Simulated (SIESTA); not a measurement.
TiSe2, 3 atoms in the cell. Symmetry: P-3m1, No. 164, trigonal system. Conventional cell: a = 3.536 Å, b = 3.536 Å, c = 6.004 Å, α = 90.00°, β = 90.00°, γ = 120.00°. Se (site symmetry 3m) is surrounded by 3 Ti at 2.55 Å. Around Ti (site symmetry -3m) lie 6 Se at 2.55 Å. 

* Program: SIESTA 5.4.2
* Task: band structure
* Functional: LDA
* Potentials or basis: PseudoDojo 0.4 standard (LDA files)
* Basis: DZP (energy shift 0.003 Ry; two zetas on semicore shells)
* Grid cutoff: 800 Ry
* Energy shift: 0.003 Ry
* k mesh: 9 × 9 × 5
* Occupations: fermi-dirac, width 0.05 eV
* Spin: no spin polarisation

Potentials or basis: PseudoDojo 0.4 standard (LDA files), DZP (energy shift 0.003 Ry; two zetas on semicore shells).

Launch:

```bash
$ siesta TiSe2.fdf > TiSe2.out 2>&1
```

Hardware: 1 thread of Intel(R) Xeon(R) Platinum 8488C (Sapphire Rapids), on a shared host.

Task: How long does it take, and how much memory?

Result: Run time: 64 s on 1 thread of Intel(R) Xeon(R) Platinum 8488C (Sapphire Rapids), with other jobs on the host, peak memory 0.4 GiB. Counts: scf iterations 11, k points 203, bands 69.
